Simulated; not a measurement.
What is wrong with this input? (Al₂Cu)

Intended: Al₂Cu, PBEsol, plane waves and PAW. The input: Its settings were carried over from an input for a code that works in rydberg.

```yaml
crystal:
  lattice:
    - [4.105182, 0.0, 0.0]
    - [0.0, 4.105182, 0.0]
    - [0.0, 0.0, 2.891313]
  atoms:
    - { symbol: Al, position: [0.5, 0.0, 0.5] }
    - { symbol: Al, position: [0.0, 0.5, 0.5] }
    - { symbol: Cu, position: [0.0, 0.0, 0.0] }
basis:
  ecutwfc: 25
kpoints:
  mp_grid: { grid: [10, 10, 14] }
hamiltonian:
  xc: pbesol
scf:
  occupations: { method: gaussian, width: 0.1 }
  max_iter: 98
output:
  forces: true
  stress: true
  eigenvalues: true
```

Command:

```bash
dft run input.yaml --threads 1 --pin off --max-ram 2560MiB --backend cpu --events-out ev --progress --plain --runs-dir out
```

From the log:

```text
Error: inconsistent input (basis.ecutwfc, kpoints): the smallest per-k basis holds n_pw = 8 plane waves (k-point 166, counted from 0 among those solved) but the deck needs at least 14 band(s) per channel, and no run solves more bands than the smallest per-k basis has plane waves; raise basis.ecutwfc until the smallest per-k basis, which caps the automatic band count, holds at least 14 plane waves
```

Task: Why did this happen?

Result: The fault is a cutoff meant in rydberg typed as eV. A bare number is read in eV; 1 Ry is 13.606 eV. The cure is a cutoff in eV, here the recommended one.

Fix (which also takes the iteration limit of the reference run):

```diff
 basis:
-  ecutwfc: 25
+  ecutwfc: 420
 scf:
-  max_iter: 98
```

With the mended input the run converges and gives a pressure of -2.40 GPa, no gap.

The mended run took 12 s on 1 thread of Intel(R) Xeon(R) Platinum 8259CL CPU @ 2.50GHz (Skylake/Cascade Lake) (shared host), peak memory 0.47 GiB.